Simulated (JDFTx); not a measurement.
**SnS under changes of volume**

One of the cells (24.389 Å³/atom); the others are scaled copies at fixed shape and fractional positions:

```
CELL_PARAMETERS angstrom
0.00000 2.90000 2.90000
2.90000 0.00000 2.90000
2.90000 2.90000 0.00000
ATOMIC_POSITIONS crystal
Sn 0.50000 0.50000 0.50000
S 0.00000 0.00000 0.00000
```

Measurements of this composition are mostly on another form, of space group No. 62.

| Item | Value |
| --- | --- |
| Program | JDFTx 1.7.0 (patched build) |
| Functional | PBE |
| Potentials or basis | PseudoDojo-SR-PBE-0.5-standard |
| Cutoff | 980 eV |
| Density cutoff | 3918 eV |
| k mesh | 8 × 8 × 8 |
| Occupations | fermi-dirac, width 0.05 eV |
| Spin | no spin polarisation |

| volume (Å³/atom) | energy over the lowest point (meV/atom) | pressure (GPa) | gap on the mesh (eV) |
| --- | --- | --- | --- |
| 22.926 | 32.74 | 5.5 | 0.70 |
| 23.413 | 18.31 | 4.0 | 0.68 |
| 23.901 | ? | ? | ? |
| 24.389 | 2.34 | 1.3 | 0.62 |
| 24.877 | 0.00 | 0.2 | 0.53 |
| 25.365 | 0.94 | -0.8 | 0.44 |
| 25.852 | 4.86 | -1.7 | 0.35 |

Problem. What does the run at 23.901 Å³/atom give?

Solution. Energy over the lowest point 8.32 meV/atom; pressure 2.6 GPa; gap on the mesh 0.66 eV.

Worked out: A Birch-Murnaghan fit of order 3 (a polynomial in V^(-2/3)) to the other rows has its minimum at 24.97 Å³/atom with B0 = V·E''(V) = 54 GPa and B' = 4.1. It gives 8.31 meV/atom at 23.901 Å³/atom, against the run's 8.32, and -dE/dV = 2.6 GPa, against 2.6. A parabola through the other rows of the gap, of slope -2.02 eV per unit of ln V there, gives 0.66 eV, against the run's 0.66.

Energies are extrapolated to zero smearing.

Caveats: the empty levels aren't tightly converged; spin-orbit coupling is left out, which moves the levels of the heavy elements.

A mesh can miss the band edges.

Run times: 7 timed runs behind this (PBE equation of state; inputs of 2 atoms) took 85 to 86 s of wall time each (median 85 s), on one thread of Arm Neoverse V2. Launch command: `jdftx -c 1 -i SnS.in -o SnS.out`. The hosts were shared with other jobs.
